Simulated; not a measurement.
**Pd: the effect of functional**

Crystal: Pd.

```
Pd
1.0
     2.74604    0.00000    0.00000
    -1.37302    2.37814    0.00000
     0.00000    0.00000    4.56633
Pd
2
Cartesian
  0.0000 1.5854 1.1416
  1.3730 0.7927 3.4247
```

This isn't the form of Pd at room conditions, which is fcc.

The cell isn't the ideal one: volume scaled by 0.96.

Alike in all runs:

```yaml
Program: an electronic-structure code
Task: single point
Potentials_or_basis: all-electron LAPW, scalar-relativistic
Cutoff: 268 eV (chosen from the basis error)
Basis_error_allowed: 0.001 eV/atom
k_mesh: 11 × 11 × 6
Occupations: fermi-dirac, width 0.05 eV
Spin: no spin polarisation
```

Task: One run gave: pressure -3.8 GPa. Which functional did it use?
A. PBEsol
B. r2SCAN
C. LDA

Result: A.

```csv
functional,pressure (GPa)
LDA,-9.5
PBEsol,-3.8
r2SCAN,1.2
```

Runs at the PBE level aren't shown here.

Timing: 3 timed runs behind this (inputs of 2 atoms) took 21 to 23 s of wall time each, on one thread of Intel Xeon at 2.7 GHz. The hosts were shared, and the program was a development build.
